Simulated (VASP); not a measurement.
**Li3Pd2 in VASP: convergence with vacuum**

The system is Li3Pd2, a slab with vacuum.

```
CELL_PARAMETERS angstrom
2.76700 0.00000 0.00000
-1.38350 2.39629 0.00000
0.00000 0.00000 12.29800
ATOMIC_POSITIONS crystal
Li 0.66667 0.33333 0.16263
Li 0.66667 0.33333 0.50000
Li 0.66667 0.33333 0.83737
Pd 0.00000 0.00000 0.33131
Pd 0.00000 0.00000 0.66869
```

- Program: VASP 6.6.1
- Task: single point
- Functional: r2SCAN
- Potentials or basis: VASP PAW PBE potentials, release 64 (Li_sv_GW, Pd_sv_GW)
- Cutoff: 600 eV
- k mesh: 11 × 11 × 1
- Occupations: gaussian, width 0.02 eV
- Spin: no spin polarisation

These are the settings of the first run; the series varies vacuum, with any setting tied to it.

Hardware: 1 thread of Intel(R) Xeon(R) Platinum 8488C (Sapphire Rapids) (shared host).

```csv
vacuum,"energy less the tightest run, at zero smearing (meV/atom)",largest force (eV/Å),SCF cycles,CPU time (s),peak memory (GiB)
4,-51.88,0.280,57,420,0.28
6,-3.51,0.339,57,480,0.31
8,0.00,0.336,69,670,0.35
10,timed out after 920 s,-,-,-,-
12,timed out after 930 s,-,-,-,-
```

Against the tightest run, the largest force stays within 0.005 eV/Å from 6 on. Not settled before the last step: the energy (to 1 meV/atom). The tightest run that finished is the yardstick and may itself not be fully converged.

Caveat, for the tightest run too: the PAW data sets were made with another functional, which shifts forces and pressure a little.
